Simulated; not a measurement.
**Equation of state of TaF₃**

```xyz
4
Lattice="3.9012 0.0000 0.0000 0.0000 3.9012 0.0000 0.0000 0.0000 3.9012" Properties=species:S:1:pos:R:3 pbc="T T T"
Ta    0.0000    0.0000    0.0000
F     1.9506    0.0000    0.0000
F     0.0000    1.9506    0.0000
F     0.0000    0.0000    1.9506
```

The geometry is COD entry 2311073, unchecked; take it as a test cell.

No spin–orbit coupling, which matters for the heavy atoms here.

Levels of theory: DFT, LDA, all-electron LAPW, scalar-relativistic; DFT, LDA, PAW with the program's default frozen-core files, scalar-relativistic.

For LAPW: a Γ-centred 7×7×7 k mesh, Fermi–Dirac smearing of 0.03 eV, basis error target 1 meV/atom, no spin polarisation. PAW takes a cutoff of 420 eV at this cell (files made with PBE, cores remade for this functional). The runs share mesh, smearing and spin set-up. Plane-wave (PAW) pressures include the program's estimate of the Pulay term.

The cell above is scaled evenly, with fractional coordinates and shape held.

```tsv
V/V(cell)	V (Å³/atom)	P, LAPW (GPa)	P, PAW (GPa)	free energy over the lowest listed, PAW (meV/atom)
0.9400	13.953	29.08	29.20	180.2
0.9600	14.250	24.03	24.12	130.9
0.9800	14.547	19.52	19.59	90.5
0.9900	14.695	17.46	17.53	73.4
1.0000	14.843	15.52	15.59	58.0
1.0100	14.992	13.69	13.75	44.5
1.0200	15.140	11.96	12.01	32.4
1.0400	15.437	8.72	8.74	13.4
1.0600	15.734	5.75	5.74	0.0
```

Timing: 18 timed runs behind this (inputs of 4 atoms) took 1.3 to 56 s of wall time each (median 15 s), on one thread of AMD EPYC 9R45 (Zen 5) or Arm Neoverse V2. Launch command: `dft run input.yaml --threads 1 --pin off --max-ram 4096MiB --backend cpu --events-out ev --progress --plain --runs-dir out`. The hosts were shared, so the times are rough. The program was a development build.
